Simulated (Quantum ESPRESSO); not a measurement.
# TiPt in Quantum ESPRESSO: work function with PBE

Aim: the work function of TiPt with PBE.

All numbers are computed with Quantum ESPRESSO 7.5; they aren't measurements. Logs are shortened: lines on timing, memory, paths and dates and some standing lists are left out, and cuts for length are marked.

### Step 1. Starting point

The cell holds a slab with vacuum, 8 atoms: a = 3.192 Å, b = 3.192 Å, c = 26.172 Å, α = 90.00°, β = 90.00°, γ = 90.00°.

### Step 2. Work function, PBE

The input, pw.in:

```
&CONTROL
  calculation = 'scf'
  prefix = 'pwscf'
  outdir = './tmp'
  pseudo_dir = './pseudo'
  tprnfor = .true.
  disk_io = 'low'
  tefield = .true.
  dipfield = .true.
/
&SYSTEM
  ibrav = 0
  celldm(1) = 8
  nat = 8
  ntyp = 2
  ecutwfc = 84
  nbnd = 76
  occupations = 'smearing'
  smearing = 'fd'
  degauss = 0.00367493
  edir = 3
  emaxpos = 0.9809
  eopreg = 0.0382
  eamp = 0
/
&ELECTRONS
  conv_thr = 8d-09
  electron_maxstep = 150
  mixing_beta = 0.3
  mixing_mode = 'local-TF'
/
ATOMIC_SPECIES
Ti    47.8670 Ti.upf
Pt   195.0840 Pt.upf
CELL_PARAMETERS alat
  0.7540007237257   0.0000000000000   0.0000000000000
  0.0000000000000   0.7540007237257   0.0000000000000
  0.0000000000000   0.0000000000000   6.1822390167132
ATOMIC_POSITIONS crystal
Ti     0.5000000000    0.5000000000    0.2865657955
Pt     0.0000000000    0.0000000000    0.3475469968
Ti     0.5000000000    0.5000000000    0.4085281981
Pt     0.0000000000    0.0000000000    0.4695093994
Ti     0.5000000000    0.5000000000    0.5304906006
Pt     0.0000000000    0.0000000000    0.5914718019
Ti     0.5000000000    0.5000000000    0.6524530032
Pt     0.0000000000    0.0000000000    0.7134342045
K_POINTS automatic
8 8 1 0 0 0
```

The input, pp_density.in:

```
&INPUTPP
  prefix = 'pwscf'
  outdir = './tmp'
  filplot = 'density.dat'
  plot_num = 0
/
&PLOT
  nfile = 1
  filepp(1) = 'density.dat'
  iflag = 3
  output_format = 6
  fileout = 'density.cube'
/
```

The input, pp_potential.in:

```
&INPUTPP
  prefix = 'pwscf'
  outdir = './tmp'
  filplot = 'potential.dat'
  plot_num = 11
/
&PLOT
  nfile = 1
  filepp(1) = 'potential.dat'
  iflag = 3
  output_format = 6
  fileout = 'potential.cube'
/
```

The input, pp_elf.in:

```
&INPUTPP
  prefix = 'pwscf'
  outdir = './tmp'
  filplot = 'elf.dat'
  plot_num = 8
/
&PLOT
  nfile = 1
  filepp(1) = 'elf.dat'
  iflag = 3
  output_format = 6
  fileout = 'elf.cube'
/
```

Potentials or basis: PseudoDojo 0.4.1 SR PBE standard.

Run with:

```console
> OMP_NUM_THREADS=1 mpirun -n 2 pw.x -nk 2 -in pw.in > pw.out
> OMP_NUM_THREADS=1 mpirun -n 1 pp.x -in pp_density.in > pp_density.out
> OMP_NUM_THREADS=1 mpirun -n 1 pp.x -in pp_potential.in > pp_potential.out
> OMP_NUM_THREADS=1 mpirun -n 1 pp.x -in pp_elf.in > pp_elf.out
```

pw.out:

```text
This program is part of the open-source Quantum ESPRESSO suite
     for quantum simulation of materials; please cite
         "P. Giannozzi et al., J. Phys.:Condens. Matter 21 395502 (2009);
         "P. Giannozzi et al., J. Phys.:Condens. Matter 29 465901 (2017);
         "P. Giannozzi et al., J. Chem. Phys. 152 154105 (2020);
     in publications or presentations arising from this work. More details at

     Presently no symmetry can be used with electric field

     K-points division:     npool     =       2
     Subspace diagonalization in iterative solution of the eigenvalue problem:
     a serial algorithm will be used

     G-vector sticks info
     --------------------
     sticks:   dense  smooth     PW     G-vecs:    dense   smooth      PW
     Sum         973     973    293               187365   187365   29647

     Using Slab Decomposition

     bravais-lattice index     =            0
     lattice parameter (alat)  =       8.0000  a.u.
     unit-cell volume          =    1799.5308 (a.u.)^3
     number of atoms/cell      =            8
     number of atomic types    =            2
     number of electrons       =       120.00
     number of Kohn-Sham states=           76
     kinetic-energy cutoff     =      84.0000  Ry
     charge density cutoff     =     336.0000  Ry
     scf convergence threshold =      8.0E-09
     mixing beta               =       0.3000
     number of iterations used =            8  local-TF  mixing
     Exchange-correlation= PBE
                           (   1   4   3   4   0   0   0)

     celldm(1)=   8.000000  celldm(2)=   0.000000  celldm(3)=   0.000000
     celldm(4)=   0.000000  celldm(5)=   0.000000  celldm(6)=   0.000000

     crystal axes: (cart. coord. in units of alat)
               a(1) = (   0.754001   0.000000   0.000000 )
               a(2) = (   0.000000   0.754001   0.000000 )
               a(3) = (   0.000000   0.000000   6.182239 )

     reciprocal axes: (cart. coord. in units 2 pi/alat)
               b(1) = (  1.326259  0.000000  0.000000 )
               b(2) = (  0.000000  1.326259  0.000000 )
               b(3) = (  0.000000  0.000000  0.161754 )

     PseudoPot. # 1 for Ti read from file:
     Ti.upf
     Pseudo is Norm-conserving + core correction, Zval = 12.0
     Generated using ONCVPSP code by D. R. Hamann
     Using radial grid of 1586 points,  6 beta functions with:
                l(1) =   0
                l(2) =   0
                l(3) =   1
                l(4) =   1
                l(5) =   2
                l(6) =   2

     PseudoPot. # 2 for Pt read from file:
     Pt.upf
     Pseudo is Norm-conserving + core correction, Zval = 18.0
     Generated using ONCVPSP code by D. R. Hamann
     Using radial grid of 1374 points,  8 beta functions with:
                l(1) =   0
                l(2) =   0
                l(3) =   1
                l(4) =   1
                l(5) =   2
                l(6) =   2
                l(7) =   3
                l(8) =   3

     atomic species   valence    mass     pseudopotential
     Ti               12.00    47.86700     Ti( 1.00)
     Pt               18.00   195.08400     Pt( 1.00)

     No symmetry found

   Cartesian axes

     site n.     atom                  positions (alat units)
         1        Ti     tau(   1) = (   0.3770004   0.3770004   1.7716182  )
         2        Pt     tau(   2) = (   0.0000000   0.0000000   2.1486186  )
         3        Ti     tau(   3) = (   0.3770004   0.3770004   2.5256190  )
         4        Pt     tau(   4) = (   0.0000000   0.0000000   2.9026193  )
         5        Ti     tau(   5) = (   0.3770004   0.3770004   3.2796197  )
         6        Pt     tau(   6) = (   0.0000000   0.0000000   3.6566201  )
         7        Ti     tau(   7) = (   0.3770004   0.3770004   4.0336204  )
         8        Pt     tau(   8) = (   0.0000000   0.0000000   4.4106208  )

     number of k points=    34  Fermi-Dirac smearing, width (Ry)=  0.0037
                       cart. coord. in units 2pi/alat
        k(    1) = (   0.0000000   0.0000000   0.0000000), wk =   0.0312500
        k(    2) = (   0.0000000   0.1657823   0.0000000), wk =   0.0625000
        k(    3) = (   0.0000000   0.3315647   0.0000000), wk =   0.0625000
        k(    4) = (   0.0000000   0.4973470   0.0000000), wk =   0.0625000
        k(    5) = (   0.0000000  -0.6631293   0.0000000), wk =   0.0312500
        k(    6) = (   0.1657823   0.0000000   0.0000000), wk =   0.0625000
[... 26 lines left out ...]
        k(   33) = (  -0.6631293   0.4973470   0.0000000), wk =   0.0625000
        k(   34) = (  -0.6631293  -0.6631293   0.0000000), wk =   0.0312500

     Dense  grid:   187365 G-vectors     FFT dimensions: (  36,  36, 300)

     Initial potential from superposition of free atoms

     starting charge     119.9931, renormalised to     120.0000

     negative rho (up, down):  2.971E-05 0.000E+00

     Adding external electric field

     Computed dipole along edir(3) :
        Dipole               -0.0108 Ry au,         -0.0273 Debye
        Dipole field         -0.0001 Ry au,

        Potential amp.        0.0071 Ry
        Total length         47.5686 bohr

     Starting wfcs are   80 randomized atomic wfcs

     Self-consistent Calculation

     iteration #  1     ecut=    84.00 Ry     beta= 0.30
     Davidson diagonalization with overlap
     ethr =  1.00E-02,  avg # of iterations =  3.0

     Adding external electric field

     Computed dipole along edir(3) :
        Dipole               -0.0168 Ry au,         -0.0427 Debye
        Dipole field         -0.0001 Ry au,

        Potential amp.        0.0112 Ry
        Total length         47.5686 bohr

     total energy              =   -1519.82933148 Ry
     estimated scf accuracy    <       4.51150945 Ry

     iteration #  2     ecut=    84.00 Ry     beta= 0.30
     Davidson diagonalization with overlap
     ethr =  3.76E-03,  avg # of iterations =  1.3

     Adding external electric field

     Computed dipole along edir(3) :
        Dipole               -0.0252 Ry au,         -0.0639 Debye
        Dipole field         -0.0002 Ry au,

        Potential amp.        0.0167 Ry
        Total length         47.5686 bohr

     total energy              =   -1519.88067176 Ry
     estimated scf accuracy    <       0.76096486 Ry
[... 399 lines left out ...]
     Computed dipole along edir(3) :
        Dipole               -0.0866 Ry au,         -0.2201 Debye
        Dipole field         -0.0006 Ry au,

        Potential amp.        0.0575 Ry
        Total length         47.5686 bohr

     total energy              =   -1519.83669445 Ry
     estimated scf accuracy    <       0.00000004 Ry

     iteration # 28     ecut=    84.00 Ry     beta= 0.30
     Davidson diagonalization with overlap
     ethr =  1.07E-11,  avg # of iterations =  1.1

     Adding external electric field

     Computed dipole along edir(3) :
        Dipole               -0.0871 Ry au,         -0.2215 Debye
        Dipole field         -0.0006 Ry au,

        Potential amp.        0.0579 Ry
        Total length         47.5686 bohr

     End of self-consistent calculation

          k = 0.0000 0.0000 0.0000 ( 23473 PWs)   bands (ev):

   -92.1849 -92.1654 -92.1246 -91.2171 -51.0492 -50.8856 -50.8809 -50.8386
   -46.3626 -46.3178 -46.2710 -46.2710 -46.2671 -46.2671 -46.2575 -46.2575
   -46.2454 -45.3649 -45.3649 -45.3147 -27.2841 -27.2148 -27.2037 -27.2037
   -27.1610 -27.0898 -27.0495 -27.0495 -27.0387 -27.0387 -26.9575 -26.9575
    -1.5952  -0.8599   0.1301   1.0847   1.3171   1.4069   1.6172   1.9379
     2.0070   2.6513   2.8611   3.0505   3.4533   3.4533   3.5988   3.5988
     3.7378   3.7378   3.8665   4.0461   4.2543   4.7234   4.7234   5.1834
     5.7079   5.9042   6.3238   6.5351   6.8394   7.0006   7.0796   7.0796
     7.2404   7.4118   7.4558   7.5163   7.5163   8.1290   8.1290   8.1889
     8.4107   8.6754   8.7039   8.7039

          k = 0.0000 0.1658 0.0000 ( 23413 PWs)   bands (ev):

   -92.1847 -92.1652 -92.1244 -91.2169 -51.0474 -50.8839 -50.8787 -50.8367
   -46.3626 -46.3177 -46.2776 -46.2741 -46.2704 -46.2665 -46.2644 -46.2569
   -46.2452 -45.3718 -45.3643 -45.3143 -27.2808 -27.2249 -27.2114 -27.2021
   -27.1586 -27.0885 -27.0715 -27.0599 -27.0480 -27.0370 -26.9783 -26.9559
    -1.3109  -0.6012   0.3355   1.2465   1.4646   1.5525   1.7460   2.0458
     2.1245   2.6229   2.7188   3.0229   3.3225   3.4833   3.5291   3.6311
     3.6816   3.8050   3.9067   3.9596   3.9892   4.5430   4.7406   5.0141
     5.8098   6.2136   6.4099   6.5580   6.8790   6.9438   7.1889   7.2694
     7.3822   7.3914   7.4094   7.5547   7.5983   7.8679   7.9134   8.2788
     8.3058   8.5010   8.5075   8.7914

          k = 0.0000 0.3316 0.0000 ( 23364 PWs)   bands (ev):

   -92.1843 -92.1648 -92.1239 -91.2165 -51.0429 -50.8801 -50.8735 -50.8321
   -46.3627 -46.3173 -46.2938 -46.2906 -46.2809 -46.2688 -46.2651 -46.2553
   -46.2447 -45.3884 -45.3629 -45.3134 -27.2763 -27.2724 -27.2034 -27.1984
   -27.1530 -27.1244 -27.1109 -27.0848 -27.0445 -27.0327 -27.0281 -26.9520
    -0.5379   0.0614   0.7442   1.4736   1.7379   1.7975   2.0161   2.3072
     2.3473   2.5561   2.9632   3.0550   3.2143   3.4098   3.4171   3.4532
     3.6184   3.6820   3.7140   3.9106   4.2591   4.6191   4.6496   4.7914
     5.9425   6.3938   6.6482   6.8081   6.9318   6.9680   7.0571   7.2328
     7.3965   7.4204   7.5175   7.5998   7.6009   7.6667   7.9311   8.0670
     8.1947   8.4150   8.6933   8.8929
[... 367 lines left out ...]
   -92.1831 -92.1636 -92.1227 -91.2153 -51.0294 -50.8667 -50.8591 -50.8190
   -46.3604 -46.3163 -46.3144 -46.3130 -46.3036 -46.2915 -46.2875 -46.2781
   -46.2417 -45.4104 -45.3850 -45.3100 -27.3384 -27.2619 -27.2581 -27.1889
   -27.1881 -27.1753 -27.1387 -27.1091 -27.0980 -27.0903 -27.0730 -27.0147
     1.3401   1.6245   1.7162   1.9321   2.0787   2.1361   2.3271   2.3977
     2.4538   2.7089   2.7266   2.8005   2.9214   3.1268   3.3752   3.5276
     3.5353   3.7226   4.4719   5.0076   5.0163   5.1450   5.3794   5.7052
     5.7262   5.7571   6.1983   6.5402   6.7907   6.9084   6.9422   6.9730
     7.2216   7.5337   7.5652   7.8823   7.9875   8.1896   8.6293   8.6425
     8.7806   9.1623   9.4480   9.9055

          k =-0.6631 0.4973 0.0000 ( 23434 PWs)   bands (ev):

   -92.1827 -92.1631 -92.1223 -91.2149 -51.0243 -50.8610 -50.8541 -50.8143
   -46.3587 -46.3162 -46.3127 -46.3123 -46.3091 -46.3048 -46.3031 -46.2956
   -46.2400 -45.4094 -45.4020 -45.3085 -27.3324 -27.3101 -27.2555 -27.1855
   -27.1813 -27.1705 -27.1583 -27.1478 -27.1349 -27.0847 -27.0682 -27.0625
     1.2985   1.3026   1.6161   1.9543   2.0367   2.1656   2.2385   2.3309
     2.4564   2.5971   2.6933   3.0494   3.4451   3.4974   3.5366   3.7935
     4.0217   4.2299   4.7890   5.0828   5.3527   5.3875   5.5972   5.6719
     5.7027   5.8028   6.0061   6.3374   6.5292   6.8491   7.4951   7.5838
     7.6930   7.8312   7.8473   8.1970   8.2429   8.6136   8.7523   8.8318
     8.8512   9.2781   9.8684  10.1940

          k =-0.6631-0.6631 0.0000 ( 23480 PWs)   bands (ev):

   -92.1825 -92.1630 -92.1221 -91.2147 -51.0221 -50.8587 -50.8521 -50.8124
   -46.3579 -46.3163 -46.3163 -46.3120 -46.3119 -46.3119 -46.3028 -46.3028
   -46.2393 -45.4090 -45.4090 -45.3079 -27.3299 -27.3299 -27.2545 -27.1844
   -27.1784 -27.1784 -27.1682 -27.1682 -27.1336 -27.0824 -27.0824 -27.0660
     1.1446   1.2522   1.4992   1.8962   2.1329   2.1432   2.1432   2.3386
     2.3386   2.5350   2.5350   2.9188   3.3724   3.4873   3.4873   4.6793
     4.9869   4.9869   5.2802   5.3118   5.3441   5.4458   5.4458   5.6943
     5.9146   6.0055   6.1594   6.1594   6.1660   6.2179   7.7869   7.8737
     7.8737   7.9887   8.2225   8.2225   8.3713   8.7576   8.7898   8.9011
     8.9330   9.0052  10.2734  10.2734

     the Fermi energy is     6.7739 ev

!    total energy              =   -1519.83669445 Ry
     estimated scf accuracy    <          5.7E-09 Ry
     smearing contrib. (-TS)   =      -0.00774785 Ry
     internal energy E=F+TS    =   -1519.82894660 Ry

     The total energy is F=E-TS. E is the sum of the following terms:
     one-electron contribution =  -11264.62356215 Ry
     hartree contribution      =    5639.74242289 Ry
     xc contribution           =    -259.57172241 Ry
     ewald contribution        =    4364.62386204 Ry
     electric field correction =       0.00005303 Ry

     convergence has been achieved in  28 iterations

     Forces acting on atoms (cartesian axes, Ry/au):

     atom    1 type  1   force =    -0.00000001   -0.00000001    0.03651123
     atom    2 type  2   force =     0.00000003   -0.00000000   -0.01868987
     atom    3 type  1   force =    -0.00000001    0.00000001   -0.00602622
     atom    4 type  2   force =    -0.00000002    0.00000002   -0.00635203
     atom    5 type  1   force =     0.00000003   -0.00000002    0.00265500
     atom    6 type  2   force =    -0.00000001   -0.00000001   -0.01881162
     atom    7 type  1   force =     0.00000001    0.00000002    0.05835260
     atom    8 type  2   force =    -0.00000002   -0.00000000   -0.04763909

     Total force =     0.088286     Total SCF correction =     0.000751

=------------------------------------------------------------------------------=
   JOB DONE.
=------------------------------------------------------------------------------=
```

It took 23 min on 2 MPI ranks of Arm Neoverse V2, shared host; peak memory 1.7 GiB.

What came out:

- Free energy: -20678.4317 eV
- Largest force: 1.500 eV/Å
- Band gap on the k mesh: none (metal or under the smearing width)
- Dipole across the slab: -0.22 D
- Work function of the upper face: 4.92 eV
- Work function of the lower face: 4.10 eV

Forces on the atoms (eV/Å):
```
Ti   0.000  0.000  0.939
Pt   0.000  0.000 -0.481
Ti   0.000  0.000 -0.155
Pt   0.000  0.000 -0.163
Ti   0.000  0.000  0.068
Pt   0.000  0.000 -0.484
Ti   0.000  0.000  1.500
Pt   0.000  0.000 -1.225
```

The run has no spin-orbit coupling, so splittings on Pt are missing.
